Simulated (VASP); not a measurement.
Write the native input for VASP 6.6.1 that does the following.

| Item | Value |
| --- | --- |
| Task | G0W0 quasiparticle levels |
| Functional | PBE |
| Potentials or basis | VASP PAW PBE potentials, release 64 (Zn_GW, Mg_GW, O_GW) |
| Cutoff | 450 eV |
| k mesh | 4 × 4 × 4 |
| Occupations | gaussian, width 0.01 eV |
| Spin | no spin polarisation |
| GW scheme | G0W0 |
| GW iterations | 1 |
| Cutoff of the response function | 160 |
| Frequency points | 50 |
| Empty bands | 33 |
| Further INCAR settings | ALGO = EVGW0; EDIFF = 1e-08; NBANDS = 46 |

The system is MgZnO2.

```
Zn Mg O
1.0
     3.30570    0.00000    0.00000
    -1.65285    2.86282    0.00000
     0.00000    0.00000    5.20910
Zn Mg O
1 1 2
Direct
  0.66667 0.33333 0.00318
  0.33333 0.66667 0.49674
  0.66667 0.33333 0.38934
  0.33333 0.66667 0.88273
```

The cell comes from a database or a generator and needn't be the stable form of this composition.

One way to write it, as run:

POSCAR

```
MgZnO2
1.0
    3.3057012125      0.0000000000      0.0000000000
   -1.6528506062      2.8628212273      0.0000000000
    0.0000000000      0.0000000000      5.2091000000
Zn Mg O
1 1 2
Direct
    0.6666666667      0.3333333333      0.0031840000
    0.3333333333      0.6666666667      0.4967400000
    0.6666666667      0.3333333333      0.3893440000
    0.3333333333      0.6666666667      0.8827320000
```

INCAR.step1

```
SYSTEM = MgZnO2
  PREC = Accurate
  ENCUT = 450
  EDIFF = 1E-8
  ISMEAR = 0
  SIGMA = 0.01
  LREAL = .False.
  LASPH = .True.
  NELM = 80
  ALGO = Normal
  LWAVE = .True.
  LCHARG = .False.
  GGA = PE
```

INCAR.step2

```
SYSTEM = MgZnO2
  PREC = Accurate
  ENCUT = 450
  EDIFF = 1E-8
  ISMEAR = 0
  SIGMA = 0.01
  LREAL = .False.
  LASPH = .True.
  NELM = 1
  ALGO = Exact
  LWAVE = .True.
  LCHARG = .False.
  GGA = PE
  NBANDS = 46
  LOPTICS = .True.
  ISTART = 1
```

INCAR.step3

```
SYSTEM = MgZnO2
  PREC = Accurate
  ENCUT = 450
  EDIFF = 1E-8
  ISMEAR = 0
  SIGMA = 0.01
  LREAL = .False.
  LASPH = .True.
  ALGO = EVGW0
  LWAVE = .False.
  LCHARG = .False.
  GGA = PE
  NELMGW = 1
  NBANDS = 46
  ENCUTGW = 160
  NOMEGA = 50
  PRECFOCK = Fast
  ISTART = 1
  NBANDSGW = 21
```

KPOINTS

```
regular mesh
0
Gamma
  4 4 4
  0 0 0
```

Potentials or basis: VASP PAW PBE potentials, release 64 (Zn_GW, Mg_GW, O_GW).

Run with:

```bash
$ cat potpaw_PBE.64/Zn_GW/POTCAR potpaw_PBE.64/Mg_GW/POTCAR potpaw_PBE.64/O_GW/POTCAR > POTCAR
$ cp INCAR.step1 INCAR
$ mpirun -np 1 vasp_std > vasp.out
$ cp INCAR.step2 INCAR
$ mpirun -np 1 vasp_std > vasp.out
$ cp INCAR.step3 INCAR
$ mpirun -np 1 vasp_std > vasp.out
```

It gave:

The band gap on the k mesh, mean-field level is 1.71 eV, direct, the quasiparticle gap is 3.48 eV and the least direct quasiparticle gap is 3.48 eV.

Caveat: the k mesh is coarse (spacing up to 0.55 Å⁻¹), so the values aren't converged; bands, screening cutoff and mesh are small and nothing is extrapolated, so the quasiparticle values aren't converged.

It took 3 min on 1 thread of AMD EPYC 9R14 (Zen 4) (shared host), peak memory 0.47 GiB.
